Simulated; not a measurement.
**What moves the pressure of NbRu?**

```
CELL_PARAMETERS angstrom
3.00000 0.00000 0.00000
0.00000 3.00000 0.00000
0.00000 0.00000 3.38000
ATOMIC_POSITIONS crystal
Nb 0.00000 0.00000 0.00000
Ru 0.50000 0.50000 0.50000
```

Atom numbers follow the list: Nb1, Ru2.

The cell comes from COD entry 1538200, which wasn't checked; take it as a given geometry.

Spin polarisation is left out, and whether a magnetic state lies lower isn't shown here.

Theory: DFT, PBE, all-electron LAPW, scalar-relativistic.

Settings: a Γ-centred 11×11×10 k mesh, Fermi–Dirac smearing of 0.05 eV, basis error target 0.5 meV/atom, no spin polarisation.

In this reference run the pressure is 12.9 GPa (positive in compression). Each change below is made alone, on the same k mesh, with fractional coordinates held unless an atom is moved; x, y and z are the Cartesian axes.

Problem. Order the changes by the shift of the pressure, most negative first.
A. volume scaled by 1.02
B. volume scaled by 0.98
C. functional r2scan
D. functional pbesol
E. spin-orbit coupling on
F. no relativity

Solution. D (-8.3 GPa), A (-5.5 GPa), C (-3.1 GPa), E (+0.1 GPa), F (+3.8 GPa), B (+6.0 GPa).

Run times: 7 timed runs behind this (inputs of 2 atoms) took 25 s to 9.4 min of wall time each (median 48 s), on one thread (processor not recorded). The program was a development build.
